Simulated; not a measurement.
Runs of the program on NaFeO2. The structure is trigonal, space group R-3m (No. 166). The conventional cell has a = 3.018 Å, b = 3.018 Å, c = 16.011 Å, α = 90.00°, β = 90.00°, γ = 120.00°. Around Fe (site symmetry -3m) lie 6 O at 2.06 Å. Around Na (site symmetry -3m) lie 6 O at 2.35 Å. Around O (site symmetry 3m) lie 3 Fe at 2.06 Å and 3 Na at 2.35 Å. The cell is a database's computed one.

```csv
task,level,k mesh,smearing,points for each segment of the path,atoms under strain,gap on the mesh (eV),pressure (GPa),moment (μB),largest force (eV/Å)
band structure,BLYP,10 × 10 × 10,fermi-dirac 0.05 eV,14,-,none,-9.4,1.00,1.28
band structure,revPBE,10 × 10 × 10,fermi-dirac 0.05 eV,14,-,none,9.2,4.92,0.26
elastic constants,PBEsol,7 × 7 × 7,fermi-dirac 0.05 eV,-,relaxed,none,-0.7,4.70,-
single point,LDA,10 × 10 × 10,gaussian 0.02 eV,-,-,none,(a),4.37,0.44
single point,RPBE,10 × 10 × 10,gaussian 0.05 eV,-,-,none,(b),4.97,0.32
```

Alike in all rows: potentials or basis built-in PAW; spin collinear, ferromagnetic start; cell as given; cutoff (eV) 420.

Q: Fill in the values left out.

A: (a) -8.9; (b) 10.6.

Caveats: a cell with one magnetic atom can't hold antiferromagnetic order, which such compounds often take; semilocal functionals often make such compounds metallic where correlation or magnetic order opens a gap, which also shifts bond lengths; the PAW data sets come from PBE, with cores solved anew for the run's functional, which leaves a small shift of forces and pressure; forces of over 1 eV/Å show positions far from the minimum, so gaps and moduli don't describe the material at rest (some runs); the elastic tensor has a negative eigenvalue, so either the cell is unstable as it stands or the mesh is too thin (some runs).

A gap of «none» marks a metal or a gap under the smearing width.

Wall-clock times with 4 atoms in the input: revPBE band structure, 5.5 s; RPBE single point, 6 s; LDA single point, 11 s; BLYP band structure, 23 s; PBEsol elastic-constant run, 71 s. They ran on 2 threads of AMD EPYC 9R45 (Zen 5) or Intel Xeon 6975P-C (Granite Rapids). Launch command: `dft run input.yaml --threads 2 --pin off --max-ram 5632MiB --backend cpu --events-out ev --progress --plain --runs-dir out`. This isn't a like-for-like benchmark. The hosts were shared, so the times are rough. The program was a development build.
